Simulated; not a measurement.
SrGaGeH:

```
CELL_PARAMETERS angstrom
4.25020 0.00000 0.00000
-2.12510 3.68078 0.00000
0.00000 0.00000 5.02070
ATOMIC_POSITIONS crystal
Sr 0.33333 0.66667 0.00000
Ge 0.66667 0.33333 0.43520
Ga 0.00000 0.00000 0.55670
H 0.00000 0.00000 0.90670
```

* Program: an electronic-structure code
* Task: single point
* Functional: PBE
* Potentials or basis: built-in PAW
* Cutoff: 420 eV (not typed: the program's choice for these potentials)
* k mesh: 7 × 7 × 6
* Occupations: fermi-dirac, width 0.05 eV
* Spin: no spin polarisation

On this cell: pressure 0.1 GPa; largest force 0.020 eV/Å; band gap on the k mesh 0.41 eV, direct.

The same run follows on a disturbed copy (atoms moved at random, drawn with an rms of 0.05 Å):

```xyz
4
Lattice="4.2502 0.0000 0.0000 -2.1251 3.6808 0.0000 0.0000 0.0000 5.0207" Properties=species:S:1:pos:R:3 pbc="T T T"
Sr   -0.0141    2.4634    0.0195
Ge    2.1133    1.2007    2.1908
Ga   -0.0461   -0.0345    2.8228
H     0.0141   -0.0729    4.5244
```

Q: What changes?

A: The energy moves by +5.0 meV/atom; pressure 0.3 GPa; largest force 0.400 eV/Å; band gap on the k mesh 0.34 eV, direct.

Forces in eV/Å, atoms in the order of the input:
```
Sr   0.009 -0.158  0.001
Ge  -0.205 -0.050  0.009
Ga   0.269  0.082 -0.284
H   -0.073  0.127  0.274
```

Stress tensor (GPa, compression positive):
```
 0.32 -0.14  0.10
-0.14  0.09  0.12
 0.10  0.12  0.62
```

Caveats: odd divisions of the mesh miss points on the zone boundary, where band edges often lie, so the gap on the mesh can be too wide.

A k mesh can miss the band edges.

Of two timed runs behind this (PBE single point; inputs of 4 atoms), the shorter took 3.7 s of wall time and the longer 12 s, on 2 threads of AMD EPYC 7R43 (Zen 3). Launch command: `dft run input.yaml --threads 2 --pin off --max-ram 5120MiB --backend cpu --events-out ev --progress --plain --runs-dir out`. The hosts were shared, so the times are rough. The program was a development build.
